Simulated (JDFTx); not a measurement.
# BaSi2 (P-3m1) in JDFTx: equation of state

Aim: energy against volume of BaSi2 in PBEsol, for its equilibrium volume and stiffness.

All numbers are computed with JDFTx 1.7.0 (patched build); they aren't measurements. Logs are shortened: lines on timing, memory, paths and dates and some standing lists are left out, and cuts for length are marked. The log counts tension as positive stress, the text compression.

## Step 1: The structure

Symmetry: P-3m1, No. 164, trigonal system. Conventional cell: a = 4.062 Å, b = 4.062 Å, c = 5.409 Å, α = 90.00°, β = 90.00°, γ = 120.00°. Ba (site symmetry -3m) is surrounded by 6 Si at 3.33 Å. Si (site symmetry 3m) is surrounded by 3 Si at 2.45 Å.

The cell is a database's computed one.

## Step 2: Equation of state, PBEsol, 24.22 Å³/atom (volume scaled by 0.94)

The input, BaSi2.in:

```
lattice \
    7.5194159558    -3.7597079780     0.0000000000 \
    0.0000000000     6.5120052393     0.0000000000 \
    0.0000000000     0.0000000000    10.0130675621
coords-type Lattice
ion Ba     0.0000000000     0.0000000000     0.0000000000 1
ion Si     0.3333333333     0.6666666667     0.4357641500 1
ion Si     0.6666666667     0.3333333333     0.5642358500 1

ion-species pseudo/Ba.upf
ion-species pseudo/Si.upf
elec-cutoff 22 176
elec-ex-corr gga-PBEsol
kpoint-folding 8 8 5
elec-smearing Fermi 0.0018374661
elec-n-bands 15
electronic-SCF nIterations 100 energyDiffThreshold 1e-09
electronic-minimize nIterations 30 energyDiffThreshold 1e-7
forces-output-coords Cartesian

dump-name run.$VAR
dump End Ecomponents EigStats BandEigs Kpoints Forces Stress ElecDensity Dtot KEdensity
```

Potentials or basis: PseudoDojo-SR-PBEsol-0.4.1-standard with smoothed tails.

Run with:

```sh
$ jdftx -c 1 -i BaSi2.in -o BaSi2.out
```

The program printed:

```text
*************** JDFTx 1.7.0 (patched build) ***************

Input parsed successfully to the following command list (including defaults):
[... the input with its defaults ...]

---------- Setting up symmetries ----------

Found 24 point-group symmetries of the bravais lattice
Found 12 space-group symmetries with basis
Applied RMS atom displacement 3.54469e-10 bohrs to make symmetries exact.

---------- Initializing the Grid ----------
R =
[      7.51942     -3.75971            0  ]
[            0      6.51201            0  ]
[            0            0      10.0131  ]
unit cell volume = 490.305
G =
[   0.835595   0.482431         -0  ]
[          0   0.964862          0  ]
[          0         -0   0.627499  ]
Minimum fftbox size, Smin = [  48  48  60  ]
Chosen fftbox size, S = [  48  48  60  ]

---------- Initializing tighter grid for wavefunction operations ----------
R =
[      7.51942     -3.75971            0  ]
[            0      6.51201            0  ]
[            0            0      10.0131  ]
unit cell volume = 490.305
G =
[   0.835595   0.482431         -0  ]
[          0   0.964862          0  ]
[          0         -0   0.627499  ]
Minimum fftbox size, Smin = [  32  32  44  ]
Chosen fftbox size, S = [  32  32  48  ]

---------- Exchange Correlation functional ----------
Initalized PBEsol GGA exchange.
Initalized PBEsol GGA correlation.

---------- Setting up pseudopotentials ----------
Width of ionic core gaussian charges (only for fluid interactions / plotting) set to 0

Reading pseudopotential file 'pseudo/Ba.upf':
  'Ba' pseudopotential, 'PBESOL' functional
  Generated using ONCVPSP code by D. R. Hamann
  10 valence electrons, 3 orbitals, 6 projectors, 1001 radial grid points, with lMax = 2
    5S    l: 0   occupation:  2.0   eigenvalue: -1.238581
    5P    l: 1   occupation:  6.0   eigenvalue: -0.688736
    6S    l: 0   occupation:  2.0   eigenvalue: -0.119319
  Core radius for overlap checks: 2.08 bohrs.

Reading pseudopotential file 'pseudo/Si.upf':
  'Si' pseudopotential, 'PBESOL' functional
  Generated using ONCVPSP code by D. R. Hamann
  4 valence electrons, 2 orbitals, 6 projectors, 1001 radial grid points, with lMax = 2
    3S    l: 0   occupation:  2.0   eigenvalue: -0.395742
    3P    l: 1   occupation:  2.0   eigenvalue: -0.149099
  Core radius for overlap checks: 1.86 bohrs.

Initialized 2 species with 3 total atoms.

Folded 1 k-points by 8x8x5 to 320 k-points.

---------- Setting up k-points, bands, fillings ----------
Reduced to 40 k-points under symmetry.
Computing the number of bands and number of electrons
Calculating initial fillings.
nElectrons:  18.000000   nBands: 15   nStates: 40

----- Setting up reduced wavefunction bases (one per k-point) -----
average nbasis = 2416.697 , ideal nbasis = 2416.540

---------- Setting up ewald sum ----------
Optimum gaussian width for ewald sums = 2.619461 bohr.
Real space sum over 1089 unit cells with max indices [  5  5  4  ]
Reciprocal space sum over 2535 terms with max indices [  6  6  7  ]

---------- Allocating electronic variables ----------
Initializing wave functions:  linear combination of atomic orbitals
Note: number of bands (15) exceeds available atomic orbitals (13)
Ba pseudo-atom occupations:   s ( 2 2 )  p ( 6 )
Si pseudo-atom occupations:   s ( 2 )  p ( 2 )
	FillingsUpdate:  mu: +0.457422467  nElectrons: 18.000000
LCAOMinimize: Iter:   0  F: -33.4966005134745686  |grad|_K:  2.044e-03  alpha:  1.000e+00
	FillingsUpdate:  mu: +0.440645625  nElectrons: 18.000000
LCAOMinimize: Iter:   1  F: -33.5106889541203188  |grad|_K:  1.386e-04  alpha:  7.018e-01  linmin:  2.129e-02  cgtest: -2.038e-01
	FillingsUpdate:  mu: +0.440926652  nElectrons: 18.000000
[... 5 lines of inner loops ...]
LCAOMinimize: Iter:   4  F: -33.5107552134884372  |grad|_K:  3.038e-07  alpha:  8.467e-01  linmin:  2.728e-04  cgtest: -1.885e-04
	FillingsUpdate:  mu: +0.441203251  nElectrons: 18.000000
LCAOMinimize: Iter:   5  F: -33.5107552138358145  |grad|_K:  1.877e-08  alpha:  8.362e-01  linmin:  6.454e-03  cgtest: -2.448e-02
LCAOMinimize: Converged (|Delta F|<1.000000e-06 for 2 iters).

-------- Electronic minimization -----------
Will mix electronic density at each iteration.
	FillingsUpdate:  mu: +0.441203251  nElectrons: 18.000000
	FillingsUpdate:  mu: +0.346978105  nElectrons: 18.000000
SCF: Cycle:  0   F: -33.628270324388460   dF: -1.175e-01   |Residual|: 1.362e-01   |deigs|: 1.442e-01
	FillingsUpdate:  mu: +0.340500034  nElectrons: 18.000000
SCF: Cycle:  1   F: -33.686886115599592   dF: -5.862e-02   |Residual|: 6.514e-02   |deigs|: 1.909e-02
	FillingsUpdate:  mu: +0.338695845  nElectrons: 18.000000
SCF: Cycle:  2   F: -33.702613079746882   dF: -1.573e-02   |Residual|: 1.541e-02   |deigs|: 1.432e-02
	FillingsUpdate:  mu: +0.339581184  nElectrons: 18.000000
SCF: Cycle:  3   F: -33.702673504219241   dF: -6.042e-05   |Residual|: 6.539e-03   |deigs|: 2.656e-03
	FillingsUpdate:  mu: +0.339354559  nElectrons: 18.000000
SCF: Cycle:  4   F: -33.702802591122456   dF: -1.291e-04   |Residual|: 9.860e-04   |deigs|: 1.160e-03
	FillingsUpdate:  mu: +0.339301707  nElectrons: 18.000000
SCF: Cycle:  5   F: -33.702805246232245   dF: -2.655e-06   |Residual|: 4.450e-04   |deigs|: 2.589e-04
	FillingsUpdate:  mu: +0.339326319  nElectrons: 18.000000
SCF: Cycle:  6   F: -33.702806147650087   dF: -9.014e-07   |Residual|: 8.864e-05   |deigs|: 1.519e-04
	FillingsUpdate:  mu: +0.339328967  nElectrons: 18.000000
SCF: Cycle:  7   F: -33.702806280260383   dF: -1.326e-07   |Residual|: 3.449e-05   |deigs|: 1.248e-04
	FillingsUpdate:  mu: +0.339329056  nElectrons: 18.000000
SCF: Cycle:  8   F: -33.702806338870793   dF: -5.861e-08   |Residual|: 2.106e-05   |deigs|: 1.467e-04
	FillingsUpdate:  mu: +0.339329506  nElectrons: 18.000000
SCF: Cycle:  9   F: -33.702806352415053   dF: -1.354e-08   |Residual|: 9.580e-06   |deigs|: 7.056e-05
	FillingsUpdate:  mu: +0.339329964  nElectrons: 18.000000
SCF: Cycle: 10   F: -33.702806359615174   dF: -7.200e-09   |Residual|: 1.714e-06   |deigs|: 1.759e-04
	FillingsUpdate:  mu: +0.339329974  nElectrons: 18.000000
SCF: Cycle: 11   F: -33.702806360622283   dF: -1.007e-09   |Residual|: 1.226e-06   |deigs|: 8.311e-05
	FillingsUpdate:  mu: +0.339329926  nElectrons: 18.000000
SCF: Cycle: 12   F: -33.702806361312014   dF: -6.897e-10   |Residual|: 3.999e-07   |deigs|: 1.271e-04
	FillingsUpdate:  mu: +0.339329922  nElectrons: 18.000000
SCF: Cycle: 13   F: -33.702806361422553   dF: -1.105e-10   |Residual|: 1.858e-07   |deigs|: 5.551e-05
SCF: Converged (|Delta E|<1.000000e-09 for 2 iters).

Setting wave functions to eigenvectors of Hamiltonian

# Stress tensor in Cartesian coordinates [Eh/a0^3]:
[ -6.92033e-05            0            0  ]
[            0 -6.92033e-05            0  ]
[            0            0  1.29286e-06  ]

# Ionic positions in lattice coordinates:
ion Ba   0.000000000000000   0.000000000000000   0.000000000000000 1
ion Si   0.333333333333333   0.666666666666667   0.435764150000000 1
ion Si   0.666666666666667   0.333333333333333   0.564235850000000 1

# Forces in Cartesian coordinates:
force Ba   0.000000000000000   0.000000000000000  -0.000000000000000 1
force Si  -0.000000000000000  -0.000000000000000   0.000206144617553 1
force Si  -0.000000000000000  -0.000000000000000  -0.000206144617553 1

# Energy components:
   Eewald =      -31.7777423391250622
       EH =        3.1218726855305361
     Eloc =      -12.5343315868748775
      Enl =        4.6943308232202643
      Exc =       -9.7694811594931039
 Exc_core =        2.8990933945591215
       KE =        9.6636981760661875
-------------------------------------
     Etot =      -33.7025600061169399
       TS =        0.0002463553056149
-------------------------------------
        F =      -33.7028063614225530

IonicMinimize: Iter:   0  F: -33.702806361422553  |grad|_K:  9.718e-05
IonicMinimize: Converged (|grad|_K<1.000000e-04).

#--- Lowdin population analysis ---
# oxidation-state Ba +1.655
# oxidation-state Si -0.559 -0.559

Dumping 'run.eigStats' ...
	eMin: -0.679790 at state 0 ( [ +0.000000 +0.000000 +0.000000 ] spin 0 )
	HOMO: +0.339171 at state 18 ( [ +0.000000 +0.500000 +0.000000 ] spin 0 )
	mu  : +0.339330
	LUMO: +0.341644 at state 5 ( [ +0.000000 +0.125000 +0.400000 ] spin 0 )
	eMax: +0.587141 at state 19 ( [ +0.000000 +0.500000 +0.200000 ] spin 0 )
	HOMO-LUMO gap: +0.002473
	Optical gap  : +0.025653 at state 12 ( [ +0.000000 +0.250000 -0.200000 ] spin 0 )
Done!
[note: the Lowdin charges miss the electrons that lie outside the files' atomic orbitals]
```

Run time: 66 s. Hardware: 1 thread of Intel Xeon Platinum 8375C at 2.90GHz (Ice Lake), shared host; peak memory 0.15 GiB.

Results:

| Property | Result |
| --- | --- |
| Free energy | -917.1001 eV |
| Pressure | 1.3 GPa |
| Largest force | 0.011 eV/Å |
| Band gap on the k mesh | none (metal or under the smearing width) |

Caveat: this release of the barium file is off.

## Step 3: Equation of state, PBEsol, 24.73 Å³/atom (volume scaled by 0.96)

BaSi2.in: that of step 2 with these lines changed.

```diff
@@ -1,5 +1,5 @@
 lattice \
-    7.5194159558    -3.7597079780     0.0000000000 \
-    0.0000000000     6.5120052393     0.0000000000 \
-    0.0000000000     0.0000000000    10.0130675621
+    7.5723713341    -3.7861856671     0.0000000000 \
+    0.0000000000     6.5578659421     0.0000000000 \
+    0.0000000000     0.0000000000    10.0835844457
 coords-type Lattice
```

Potentials or basis: PseudoDojo-SR-PBEsol-0.4.1-standard with smoothed tails.

Run with:

```sh
$ jdftx -c 1 -i BaSi2.in -o BaSi2.out
```

Wall time 59 s (1 thread of Intel Xeon Platinum 8375C at 2.90GHz (Ice Lake), shared host); peak memory 0.16 GiB.

Results (log left out):

| Item | Value |
| --- | --- |
| Free energy | -917.1067 eV |
| Pressure | 0.1 GPa |
| Largest force | 0.008 eV/Å |
| Band gap on the k mesh | none (metal or under the smearing width) |

Caveat: this release of the barium file is off.

## Step 4: Equation of state, PBEsol, 25.25 Å³/atom (volume scaled by 0.98)

BaSi2.in: that of step 3 with these lines changed.

```diff
@@ -1,5 +1,5 @@
 lattice \
-    7.5723713341    -3.7861856671     0.0000000000 \
-    0.0000000000     6.5578659421     0.0000000000 \
-    0.0000000000     0.0000000000    10.0835844457
+    7.6245962350    -3.8122981176     0.0000000000 \
+    0.0000000000     6.6030940330     0.0000000000 \
+    0.0000000000     0.0000000000    10.1531286051
 coords-type Lattice
```

Run with:

```sh
$ jdftx -c 1 -i BaSi2.in -o BaSi2.out
```

Run time: 93 s. Hardware: 1 thread of Intel Xeon Platinum 8375C at 2.90GHz (Ice Lake), shared host; peak memory 0.16 GiB.

Results (log left out):

| Item | Value |
| --- | --- |
| Free energy | -917.1016 eV |
| Pressure | -1.1 GPa |
| Largest force | 0.027 eV/Å |
| Band gap on the k mesh | none (metal or under the smearing width) |

Caveat: this release of the barium file is off.

(Part 1 of 2 ends here.)
